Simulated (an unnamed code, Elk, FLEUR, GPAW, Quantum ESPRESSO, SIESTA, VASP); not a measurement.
One calculation of Pd, 8 ways

```xyz
1
Lattice="0.0000 1.9465 1.9465 1.9465 0.0000 1.9465 1.9465 1.9465 0.0000" Properties=species:S:1:pos:R:3 pbc="T T T"
Pd    0.0000    0.0000    0.0000
```

Alike in all runs: task equation of state; functional PBE; k mesh 12 × 12 × 12; occupations fermi-dirac, width 0.05 eV; no spin polarisation; no spin-orbit coupling.

```json
{"program and potentials": "SIESTA, files PseudoDojo sr-pbe-0.4.1-standard, DZP (energy shift 0.003 Ry; two zetas on semicore shells)", "plane-wave cutoff (eV)": "-", "notes": "atomic basis; noisy fit", "equilibrium volume (Å³/atom)": "15.39", "bulk modulus (GPa)": "155.3"}
{"program and potentials": "unnamed code, unnamed-code PAW (earlier soft set)", "plane-wave cutoff (eV)": "420", "notes": "-", "equilibrium volume (Å³/atom)": "15.31", "bulk modulus (GPa)": "167.8"}
{"program and potentials": "FLEUR, all-electron, FLAPW", "plane-wave cutoff (eV)": "-", "notes": "-", "equilibrium volume (Å³/atom)": "15.30", "bulk modulus (GPa)": "169.5"}
{"program and potentials": "Elk, all-electron APW+lo, large basis", "plane-wave cutoff (eV)": "-", "notes": "-", "equilibrium volume (Å³/atom)": "15.30", "bulk modulus (GPa)": "167.7"}
{"program and potentials": "VASP, PBE PAW files Pd, 520 eV", "plane-wave cutoff (eV)": "520", "notes": "-", "equilibrium volume (Å³/atom)": "15.29", "bulk modulus (GPa)": "167.5"}
{"program and potentials": "GPAW, GPAW PAW data sets (gpaw-data 1.2.1)", "plane-wave cutoff (eV)": "600", "notes": "-", "equilibrium volume (Å³/atom)": "15.31", "bulk modulus (GPa)": "167.7"}
{"program and potentials": "unnamed code, all-electron LAPW, scalar-relativistic", "plane-wave cutoff (eV)": "-", "notes": "-", "equilibrium volume (Å³/atom)": "15.30", "bulk modulus (GPa)": "168.0"}
{"program and potentials": "Quantum ESPRESSO, SSSP 1.3 efficiency PBE", "plane-wave cutoff (eV)": "816", "notes": "-", "equilibrium volume (Å³/atom)": "15.31", "bulk modulus (GPa)": "168.8"}
```

The equilibrium volume spans 15.29 (VASP, PBE PAW files Pd, 520 eV) to 15.39 Å³/atom (SIESTA, files PseudoDojo sr-pbe-0.4.1-standard, DZP (energy shift 0.003 Ry; two zetas on semicore shells)), with all-electron results at 15.30. The bulk modulus spans 155.3 (SIESTA, files PseudoDojo sr-pbe-0.4.1-standard, DZP (energy shift 0.003 Ry; two zetas on semicore shells)) to 169.5 GPa (FLEUR, all-electron, FLAPW), with all-electron results at 167.7 to 169.5. The bulk modulus of SIESTA, files PseudoDojo sr-pbe-0.4.1-standard, DZP (energy shift 0.003 Ry; two zetas on semicore shells) lies far from the others; the cause wasn't traced. Rows in atomic bases carry the error of their basis and grid, which can be large. For a metal such a mesh isn't converged, which the comparison doesn't need.

The functional is the same throughout but for its coding, so the spread measures potentials, basis and numerics; runs on potential files found faulty are left out.

Wall time of the runs, where recorded: PBE equation of state in the unnamed code (2 runs), 7.1 to 50 s each on one thread. The times give a sense of scale. The hosts were shared, so the times are rough. The unnamed code was a development build. The version of Quantum ESPRESSO was 7.5.
